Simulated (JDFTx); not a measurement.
# SiC (Moissanite 3C) (F-43m) in JDFTx: further runs

Aim: see how the results for SiC (Moissanite 3C) move with the level of theory and the settings. Levels: PBEsol, LDA. Tasks: single point.

Everything below comes from runs of JDFTx 1.7.0 (patched build). Logs are shortened: lines on timing, memory, paths and dates and some standing lists are left out, and cuts for length are marked. The log counts tension as positive stress, the text compression.

**Measured values to compare with.**

From “Insight into the structural, elastic and electronic properties of a new orthorhombic 6O-SiC polytype”, 2020, pmc:7200658, for a bulk crystal of SiC: band gap 2.4 eV (indirect).

The runs below are set against these values where they give the same quantity.

## 1. The crystal as given

It takes space group F-43m (No. 216, cubic). Conventional cell: a = 4.358 Å, b = 4.358 Å, c = 4.358 Å, α = 90.00°, β = 90.00°, γ = 90.00°. Around Si (site symmetry -43m) lie 4 C at 1.89 Å. Around C (site symmetry -43m) lie 4 Si at 1.89 Å.

## 2. Single point, PBEsol

File SiC.in:

```
include SiC.lattice
coords-type Lattice
include SiC.ionpos

ion-species pseudo/Si.upf
ion-species pseudo/C.upf
elec-cutoff 41 328
elec-ex-corr gga-PBEsol
kpoint-folding 10 10 10
elec-smearing Gauss 0.00036749322
elec-n-bands 9
electronic-SCF nIterations 100 energyDiffThreshold 1e-09
electronic-minimize nIterations 30 energyDiffThreshold 1e-7
converge-empty-states yes
forces-output-coords Cartesian

dump-name run.$VAR
dump End Ecomponents EigStats BandEigs Kpoints Forces Stress ElecDensity Dtot KEdensity
```

File SiC.lattice:

```
lattice \
    0.0000000000     4.1177132256     4.1177132256 \
    4.1177132256     0.0000000000     4.1177132256 \
    4.1177132256     4.1177132256     0.0000000000
```

File SiC.ionpos:

```
ion Si     0.0000000000     0.0000000000     0.0000000000 1
ion C      0.7500000000     0.7500000000     0.7500000000 1
```

Potentials or basis: PseudoDojo-SR-PBEsol-0.4.1-standard with smoothed tails.

Launch:

```console
jdftx -c 1 -i SiC.in -o SiC.out
```

The log of the run:

```text
*************** JDFTx 1.7.0 (patched build) ***************

Input parsed successfully to the following command list (including defaults):
[... the input with its defaults ...]

---------- Setting up symmetries ----------

Found 48 point-group symmetries of the bravais lattice
Found 24 space-group symmetries with basis
Applied RMS atom displacement 0 bohrs to make symmetries exact.

---------- Initializing the Grid ----------
R =
[            0      4.11771      4.11771  ]
[      4.11771            0      4.11771  ]
[      4.11771      4.11771            0  ]
unit cell volume = 139.636
G =
[  -0.762946   0.762946   0.762946  ]
[   0.762946  -0.762946   0.762946  ]
[   0.762946   0.762946  -0.762946  ]
Minimum fftbox size, Smin = [  48  48  48  ]
Chosen fftbox size, S = [  48  48  48  ]

---------- Initializing tighter grid for wavefunction operations ----------
R =
[            0      4.11771      4.11771  ]
[      4.11771            0      4.11771  ]
[      4.11771      4.11771            0  ]
unit cell volume = 139.636
G =
[  -0.762946   0.762946   0.762946  ]
[   0.762946  -0.762946   0.762946  ]
[   0.762946   0.762946  -0.762946  ]
Minimum fftbox size, Smin = [  36  36  36  ]
Chosen fftbox size, S = [  36  36  36  ]

---------- Exchange Correlation functional ----------
Initalized PBEsol GGA exchange.
Initalized PBEsol GGA correlation.

---------- Setting up pseudopotentials ----------
Width of ionic core gaussian charges (only for fluid interactions / plotting) set to 0

Reading pseudopotential file 'pseudo/Si.upf':
  'Si' pseudopotential, 'PBESOL' functional
  Generated using ONCVPSP code by D. R. Hamann
  4 valence electrons, 2 orbitals, 6 projectors, 1001 radial grid points, with lMax = 2
    3S    l: 0   occupation:  2.0   eigenvalue: -0.395742
    3P    l: 1   occupation:  2.0   eigenvalue: -0.149099
  Core radius for overlap checks: 1.86 bohrs.

Reading pseudopotential file 'pseudo/C.upf':
  'C' pseudopotential, 'PBESOL' functional
  Generated using ONCVPSP code by D. R. Hamann
  4 valence electrons, 2 orbitals, 4 projectors, 1001 radial grid points, with lMax = 1
    2S    l: 0   occupation:  2.0   eigenvalue: -0.501565
    2P    l: 1   occupation:  2.0   eigenvalue: -0.192331
  Core radius for overlap checks: 1.21 bohrs.

Initialized 2 species with 2 total atoms.

Folded 1 k-points by 10x10x10 to 1000 k-points.

---------- Setting up k-points, bands, fillings ----------
Adding inversion symmetry to k-mesh for non-inversion-symmetric unit cell.
Reduced to 47 k-points under symmetry.
Computing the number of bands and number of electrons
Calculating initial fillings.
nElectrons:   8.000000   nBands: 9   nStates: 47

----- Setting up reduced wavefunction bases (one per k-point) -----
average nbasis = 1750.583 , ideal nbasis = 1750.927

---------- Setting up ewald sum ----------
Optimum gaussian width for ewald sums = 1.870194 bohr.
Real space sum over 1331 unit cells with max indices [  5  5  5  ]
Reciprocal space sum over 2197 terms with max indices [  6  6  6  ]

---------- Allocating electronic variables ----------
Initializing wave functions:  linear combination of atomic orbitals
Note: number of bands (9) exceeds available atomic orbitals (8)
Si pseudo-atom occupations:   s ( 2 )  p ( 2 )
C pseudo-atom occupations:   s ( 2 )  p ( 2 )
	FillingsUpdate:  mu: +0.477546935  nElectrons: 8.000000
LCAOMinimize: Iter:   0  F: -9.5316805323443958  |grad|_K:  1.050e-02  alpha:  1.000e+00
	FillingsUpdate:  mu: +0.388758544  nElectrons: 8.000000
LCAOMinimize: Iter:   1  F: -9.6241165846920449  |grad|_K:  1.873e-04  alpha:  4.231e-01  linmin: -4.748e-01  cgtest:  8.190e-01
LCAOMinimize: Encountered beta<0, resetting CG.
[... 6 lines of inner loops ...]
LCAOMinimize: Iter:   4  F: -9.6241553602775944  |grad|_K:  4.562e-07  alpha:  7.799e-01  linmin:  6.101e-05  cgtest: -1.521e-04
	FillingsUpdate:  mu: +0.386925817  nElectrons: 8.000000
LCAOMinimize: Iter:   5  F: -9.6241553604888974  |grad|_K:  1.278e-08  alpha:  5.335e-01  linmin:  1.421e-03  cgtest: -1.261e-03
LCAOMinimize: Converged (|Delta F|<1.000000e-06 for 2 iters).

-------- Electronic minimization -----------
Will mix electronic density at each iteration.
	FillingsUpdate:  mu: +0.386925817  nElectrons: 8.000000
	FillingsUpdate:  mu: +0.350469468  nElectrons: 8.000000
SCF: Cycle:  0   F: -9.702066712554959   dF: -7.791e-02   |Residual|: 5.782e-02   |deigs|: 2.421e-01
	FillingsUpdate:  mu: +0.348414168  nElectrons: 8.000000
SCF: Cycle:  1   F: -9.703334808694645   dF: -1.268e-03   |Residual|: 3.150e-02   |deigs|: 1.116e-02
	FillingsUpdate:  mu: +0.349148870  nElectrons: 8.000000
SCF: Cycle:  2   F: -9.703440372949691   dF: -1.056e-04   |Residual|: 4.969e-03   |deigs|: 2.953e-03
	FillingsUpdate:  mu: +0.350859183  nElectrons: 8.000000
SCF: Cycle:  3   F: -9.703461900037944   dF: -2.153e-05   |Residual|: 3.759e-03   |deigs|: 1.651e-03
	FillingsUpdate:  mu: +0.350555076  nElectrons: 8.000000
SCF: Cycle:  4   F: -9.703469523370462   dF: -7.623e-06   |Residual|: 8.441e-04   |deigs|: 3.641e-04
	FillingsUpdate:  mu: +0.350466669  nElectrons: 8.000000
SCF: Cycle:  5   F: -9.703469750037403   dF: -2.267e-07   |Residual|: 4.733e-04   |deigs|: 2.314e-04
	FillingsUpdate:  mu: +0.350528001  nElectrons: 8.000000
SCF: Cycle:  6   F: -9.703469952149852   dF: -2.021e-07   |Residual|: 1.388e-04   |deigs|: 1.785e-04
	FillingsUpdate:  mu: +0.350540461  nElectrons: 8.000000
SCF: Cycle:  7   F: -9.703469968601050   dF: -1.645e-08   |Residual|: 4.187e-05   |deigs|: 1.290e-04
	FillingsUpdate:  mu: +0.350549338  nElectrons: 8.000000
SCF: Cycle:  8   F: -9.703469971616419   dF: -3.015e-09   |Residual|: 1.016e-05   |deigs|: 9.863e-05
	FillingsUpdate:  mu: +0.350549725  nElectrons: 8.000000
SCF: Cycle:  9   F: -9.703469972251879   dF: -6.355e-10   |Residual|: 1.013e-05   |deigs|: 9.775e-05
	FillingsUpdate:  mu: +0.350549356  nElectrons: 8.000000
SCF: Cycle: 10   F: -9.703469972499608   dF: -2.477e-10   |Residual|: 7.051e-06   |deigs|: 1.165e-04
SCF: Converged (|Delta E|<1.000000e-09 for 2 iters).

Setting wave functions to eigenvectors of Hamiltonian
Converging empty states (this may take a while): |deigs|: 8.824e-04

# Stress tensor in Cartesian coordinates [Eh/a0^3]:
[  4.56886e-06            0            0  ]
[            0  4.56886e-06            0  ]
[            0            0  4.56886e-06  ]

# Ionic positions in lattice coordinates:
ion Si   0.000000000000000   0.000000000000000   0.000000000000000 1
ion C   0.750000000000000   0.750000000000000   0.750000000000000 1

# Forces in Cartesian coordinates:
force Si   0.000000000000000   0.000000000000000  -0.000000000000000 1
force C   0.000000000000000   0.000000000000000  -0.000000000000000 1

# Energy components:
   Eewald =      -10.4656108845110634
       EH =        1.1460611738140825
     Eloc =       -3.3516111425485828
      Enl =        0.2995560376654176
      Exc =       -3.7533108178932055
 Exc_core =        0.5526282335217158
       KE =        5.8688174274520257
-------------------------------------
     Etot =       -9.7034699724996081
       TS =        0.0000000000000000
-------------------------------------
        F =       -9.7034699724996081

IonicMinimize: Iter:   0  F: -9.703469972499608  |grad|_K:        nan
IonicMinimize: None of the convergence criteria satisfied after 0 iterations.

#--- Lowdin population analysis ---
# oxidation-state Si +1.066
# oxidation-state C -0.996

Dumping 'run.eigStats' ...
	eMin: -0.220322 at state 0 ( [ +0.000000 +0.000000 +0.000000 ] spin 0 )
	HOMO: +0.346868 at state 0 ( [ +0.000000 +0.000000 +0.000000 ] spin 0 )
	mu  : +0.350547
	LUMO: +0.392452 at state 30 ( [ +0.000000 +0.500000 +0.500000 ] spin 0 )
	eMax: +0.934992 at state 5 ( [ +0.000000 +0.000000 +0.500000 ] spin 0 )
	HOMO-LUMO gap: +0.045584
	Optical gap  : +0.163829 at state 30 ( [ +0.000000 +0.500000 +0.500000 ] spin 0 )
Done!
[note: mu as printed may lie anywhere between the filled and the empty levels]
```

Run time: 42 s. Hardware: 1 thread of Arm Neoverse V1, shared host; peak memory 0.09 GiB.

What came out:

```
Free energy            : -264.0449 eV
Pressure               : -0.1 GPa
Band gap on the k mesh : 1.24 eV, indirect (least direct gap 4.46 eV)
Loewdin charges        : Si +1.07; C -1.00 e
```

## 3. Single point, LDA

Edit SiC.in of step 2 so:

```diff
@@ -7,5 +7,5 @@
 elec-cutoff 41 328
-elec-ex-corr gga-PBEsol
+elec-ex-corr lda-PW
 kpoint-folding 10 10 10
-elec-smearing Gauss 0.00036749322
+elec-smearing Fermi 0.0018374661
 elec-n-bands 9
```

SiC.lattice is that of step 2.

SiC.ionpos is that of step 2.

Potentials or basis: PseudoDojo-SR-LDA-0.4.1-standard with smoothed tails.

Launch:

```console
jdftx -c 1 -i SiC.in -o SiC.out
```

The log of the run:

```text
*************** JDFTx 1.7.0 (patched build) ***************

Input parsed successfully to the following command list (including defaults):
[... the input with its defaults ...]

---------- Setting up symmetries ----------

Found 48 point-group symmetries of the bravais lattice
Found 24 space-group symmetries with basis
Applied RMS atom displacement 0 bohrs to make symmetries exact.

---------- Initializing the Grid ----------
R =
[            0      4.11771      4.11771  ]
[      4.11771            0      4.11771  ]
[      4.11771      4.11771            0  ]
unit cell volume = 139.636
G =
[  -0.762946   0.762946   0.762946  ]
[   0.762946  -0.762946   0.762946  ]
[   0.762946   0.762946  -0.762946  ]
Minimum fftbox size, Smin = [  48  48  48  ]
Chosen fftbox size, S = [  48  48  48  ]

---------- Initializing tighter grid for wavefunction operations ----------
R =
[            0      4.11771      4.11771  ]
[      4.11771            0      4.11771  ]
[      4.11771      4.11771            0  ]
unit cell volume = 139.636
G =
[  -0.762946   0.762946   0.762946  ]
[   0.762946  -0.762946   0.762946  ]
[   0.762946   0.762946  -0.762946  ]
Minimum fftbox size, Smin = [  36  36  36  ]
Chosen fftbox size, S = [  36  36  36  ]

[... 70 lines left out ...]
SCF: Cycle:  4   F: -9.779207264203066   dF: -8.016e-06   |Residual|: 8.532e-04   |deigs|: 3.761e-04
	FillingsUpdate:  mu: +0.365106042  nElectrons: 8.000000
SCF: Cycle:  5   F: -9.779207531731304   dF: -2.675e-07   |Residual|: 4.512e-04   |deigs|: 2.447e-04
	FillingsUpdate:  mu: +0.365133204  nElectrons: 8.000000
SCF: Cycle:  6   F: -9.779207724031238   dF: -1.923e-07   |Residual|: 1.383e-04   |deigs|: 1.908e-04
	FillingsUpdate:  mu: +0.365136574  nElectrons: 8.000000
SCF: Cycle:  7   F: -9.779207737674502   dF: -1.364e-08   |Residual|: 8.280e-05   |deigs|: 1.339e-04
	FillingsUpdate:  mu: +0.365143510  nElectrons: 8.000000
SCF: Cycle:  8   F: -9.779207744294688   dF: -6.620e-09   |Residual|: 1.091e-05   |deigs|: 1.070e-04
	FillingsUpdate:  mu: +0.365145059  nElectrons: 8.000000
SCF: Cycle:  9   F: -9.779207745098388   dF: -8.037e-10   |Residual|: 9.776e-06   |deigs|: 8.732e-05
	FillingsUpdate:  mu: +0.365145070  nElectrons: 8.000000
SCF: Cycle: 10   F: -9.779207745375141   dF: -2.768e-10   |Residual|: 1.044e-05   |deigs|: 1.258e-04
SCF: Converged (|Delta E|<1.000000e-09 for 2 iters).

Setting wave functions to eigenvectors of Hamiltonian
Converging empty states (this may take a while):
EmptyStates: None of the convergence criteria satisfied.
|deigs|: 8.619e-04

# Stress tensor in Cartesian coordinates [Eh/a0^3]:
[  0.000168041            0            0  ]
[            0  0.000168041            0  ]
[            0            0  0.000168041  ]

# Ionic positions in lattice coordinates:
ion Si   0.000000000000000   0.000000000000000   0.000000000000000 1
ion C   0.750000000000000   0.750000000000000   0.750000000000000 1

# Forces in Cartesian coordinates:
force Si   0.000000000000000  -0.000000000000000   0.000000000000000 1
force C   0.000000000000000  -0.000000000000000   0.000000000000000 1

# Energy components:
   Eewald =      -10.4656108845110634
       EH =        1.1553259120628048
     Eloc =       -3.4440108290833038
      Enl =        0.2967135336859182
      Exc =       -3.7780259886718905
 Exc_core =        0.5373465914606365
       KE =        5.9190539204934982
-------------------------------------
     Etot =       -9.7792077445633989
       TS =        0.0000000008117417
-------------------------------------
        F =       -9.7792077453751407

IonicMinimize: Iter:   0  F: -9.779207745375141  |grad|_K:  2.304e-36
IonicMinimize: Converged (|grad|_K<1.000000e-04).

#--- Lowdin population analysis ---
# oxidation-state Si +1.069
# oxidation-state C -0.999

Dumping 'run.eigStats' ...
	eMin: -0.223117 at state 0 ( [ +0.000000 +0.000000 +0.000000 ] spin 0 )
	HOMO: +0.340025 at state 0 ( [ +0.000000 +0.000000 +0.000000 ] spin 0 )
	mu  : +0.365144
	LUMO: +0.388860 at state 30 ( [ +0.000000 +0.500000 +0.500000 ] spin 0 )
	eMax: +0.925554 at state 5 ( [ +0.000000 +0.000000 +0.500000 ] spin 0 )
	HOMO-LUMO gap: +0.048836
	Optical gap  : +0.166355 at state 30 ( [ +0.000000 +0.500000 +0.500000 ] spin 0 )
WARNING: the last solve of the electrons (or of bands or displaced states from it) ended unconverged.
Done!
[note: mu as printed may lie anywhere between the filled and the empty levels]
```

Wall time 41 s (1 thread of Arm Neoverse V1, shared host); peak memory 0.09 GiB.

Results:

| Item | Value |
| --- | --- |
| Free energy | -266.1058 eV |
| Pressure | -4.9 GPa |
| Band gap on the k mesh | 1.33 eV, indirect (least direct gap 4.53 eV) |
| Loewdin charges | Si +1.07; C -1.00 e |

Levels at points of the mesh, in eV from the valence-band top:
| k point | band 1 | band 2 | band 3 | band 4 | band 5 |
| --- | --- | --- | --- | --- | --- |
| (0.00, 0.00, 0.00) | -15.32 | 0.00 | 0.00 | 0.00 | 6.29 |
| (0.00, 0.00, 0.50) | -11.71 | -8.56 | -1.06 | -1.06 | 5.39 |
| (0.00, 0.50, 0.50) | -10.22 | -7.82 | -3.20 | -3.20 | 1.33 |

Caveat: the empty levels aren't tightly converged.

## 4. Single point, PBEsol

File SiC.in:

```
lattice \
    0.0000000000     4.1177132256     4.1177132256 \
    4.1177132256     0.0000000000     4.1177132256 \
    4.1177132256     4.1177132256     0.0000000000
coords-type Lattice
ion Si     0.0000000000     0.0000000000     0.0000000000 1
ion C      0.7500000000     0.7500000000     0.7500000000 1

ion-species pseudo/Si.upf
ion-species pseudo/C.upf
elec-cutoff 41 328
elec-ex-corr gga-PBEsol
kpoint-folding 10 10 10
elec-smearing Fermi 0.0018374661
elec-n-bands 9
electronic-SCF nIterations 100 energyDiffThreshold 1e-09
electronic-minimize nIterations 30 energyDiffThreshold 1e-7
converge-empty-states yes
forces-output-coords Cartesian

dump-name run.$VAR
dump End Ecomponents EigStats BandEigs Kpoints Forces Stress ElecDensity
```

Potentials or basis: PseudoDojo-SR-PBEsol-0.4.1-standard with smoothed tails.

Launch:

```console
jdftx -c 1 -i SiC.in -o SiC.out
```

The log of the run:

```text
*************** JDFTx 1.7.0 (patched build) ***************

Input parsed successfully to the following command list (including defaults):
[... the input with its defaults ...]

---------- Setting up symmetries ----------

Found 48 point-group symmetries of the bravais lattice
Found 24 space-group symmetries with basis
Applied RMS atom displacement 0 bohrs to make symmetries exact.

---------- Initializing the Grid ----------
R =
[            0      4.11771      4.11771  ]
[      4.11771            0      4.11771  ]
[      4.11771      4.11771            0  ]
unit cell volume = 139.636
G =
[  -0.762946   0.762946   0.762946  ]
[   0.762946  -0.762946   0.762946  ]
[   0.762946   0.762946  -0.762946  ]
Minimum fftbox size, Smin = [  48  48  48  ]
Chosen fftbox size, S = [  48  48  48  ]

---------- Initializing tighter grid for wavefunction operations ----------
R =
[            0      4.11771      4.11771  ]
[      4.11771            0      4.11771  ]
[      4.11771      4.11771            0  ]
unit cell volume = 139.636
G =
[... 93 lines left out ...]

# Stress tensor in Cartesian coordinates [Eh/a0^3]:
[  4.56847e-06            0            0  ]
[            0  4.56847e-06            0  ]
[            0            0  4.56847e-06  ]

# Ionic positions in lattice coordinates:
ion Si   0.000000000000000   0.000000000000000   0.000000000000000 1
ion C   0.750000000000000   0.750000000000000   0.750000000000000 1

# Forces in Cartesian coordinates:
force Si  -0.000000000000000   0.000000000000000  -0.000000000000000 1
force C   0.000000000000000   0.000000000000000  -0.000000000000000 1

# Energy components:
   Eewald =      -10.4656108845110634
       EH =        1.1460611277770780
     Eloc =       -3.3516110742880105
      Enl =        0.2995560748306467
      Exc =       -3.7533108056815387
 Exc_core =        0.5526282335217158
       KE =        5.8688173575764333
-------------------------------------
     Etot =       -9.7034699707747407
       TS =        0.0000000018577994
-------------------------------------
        F =       -9.7034699726325400

IonicMinimize: Iter:   0  F: -9.703469972632540  |grad|_K:        nan
IonicMinimize: None of the convergence criteria satisfied after 0 iterations.

#--- Lowdin population analysis ---
# oxidation-state Si +1.066
# oxidation-state C -0.996

Dumping 'run.eigStats' ...
	eMin: -0.220322 at state 0 ( [ +0.000000 +0.000000 +0.000000 ] spin 0 )
	HOMO: +0.346868 at state 0 ( [ +0.000000 +0.000000 +0.000000 ] spin 0 )
	mu  : +0.370371
	LUMO: +0.392452 at state 30 ( [ +0.000000 +0.500000 +0.500000 ] spin 0 )
	eMax: +0.934992 at state 5 ( [ +0.000000 +0.000000 +0.500000 ] spin 0 )
	HOMO-LUMO gap: +0.045584
	Optical gap  : +0.163829 at state 30 ( [ +0.000000 +0.500000 +0.500000 ] spin 0 )
Done!
[note: mu as printed may lie anywhere between the filled and the empty levels]
```

It took 41 s on 1 thread of Arm Neoverse V1, shared host; peak memory 0.1 GiB.

Results:

* Free energy: -264.0449 eV
* Pressure: -0.1 GPa
* Band gap on the k mesh: 1.24 eV, indirect (least direct gap 4.46 eV)
* Loewdin charges: Si +1.07; C -1.00 e

## 5. The reference run

An earlier run on the cell as given: functional PBEsol; potentials or basis PseudoDojo-SR-PBEsol-0.4.1-standard with smoothed tails; cutoff 1116 eV; density cutoff 8925 eV; k mesh 10 × 10 × 10; occupations fermi-dirac, width 0.05 eV; no spin polarisation.

- Pressure: -0.1 GPa
- Band gap on the k mesh: 1.24 eV, indirect (least direct gap 4.46 eV)
- Loewdin charges: Si +1.07; C -1.00 e

## 6. Overview

```tsv
level	potentials or basis	smearing	gap on the mesh (eV)	pressure (GPa)
PBEsol	PseudoDojo-SR-PBEsol-0.4.1-standard with smoothed tails	gaussian 0.02 eV	1.24	-0.1
LDA	PseudoDojo-SR-LDA-0.4.1-standard with smoothed tails	fermi-dirac 0.05 eV	1.33	-4.9
PBEsol	PseudoDojo-SR-PBEsol-0.4.1-standard with smoothed tails	fermi-dirac 0.05 eV	1.24	-0.1
```

Alike in all rows: task single point; no spin polarisation; cell as given; k mesh 10 × 10 × 10; cutoff (eV) 1116.

Caveats: the empty levels aren't tightly converged (some runs).

Absolute energies hang on the potentials; compare differences alone.

## 7. Comparison with measurements

Step 2. Measured gap of SiC: 2.4 eV (indirect; quoted in “Insight into the structural, elastic and electronic properties of a new orthorhombic 6O-SiC polytype”, 2020, pmc:7200658). This calculation gives 1.24 eV (-1.16 eV). The value is that of PBEsol on a finite k mesh, which can miss the band edges, without temperature or zero-point motion. Semilocal functionals fall short of measured gaps as a rule.

Step 3. Against the measured gap of SiC, 2.4 eV (indirect; quoted in “Insight into the structural, elastic and electronic properties of a new orthorhombic 6O-SiC polytype”, 2020, pmc:7200658), the calculated 1.33 eV is off by -1.07 eV. The value is that of LDA on a finite k mesh, which can miss the band edges, without temperature or zero-point motion. Semilocal functionals fall short of measured gaps as a rule.

Step 4. A measured gap of SiC is 2.4 eV (indirect; quoted in “Insight into the structural, elastic and electronic properties of a new orthorhombic 6O-SiC polytype”, 2020, pmc:7200658); the calculated 1.24 eV misses it by -1.16 eV. The value is that of PBEsol on a finite k mesh, which can miss the band edges, without temperature or zero-point motion. Semilocal functionals fall short of measured gaps as a rule.
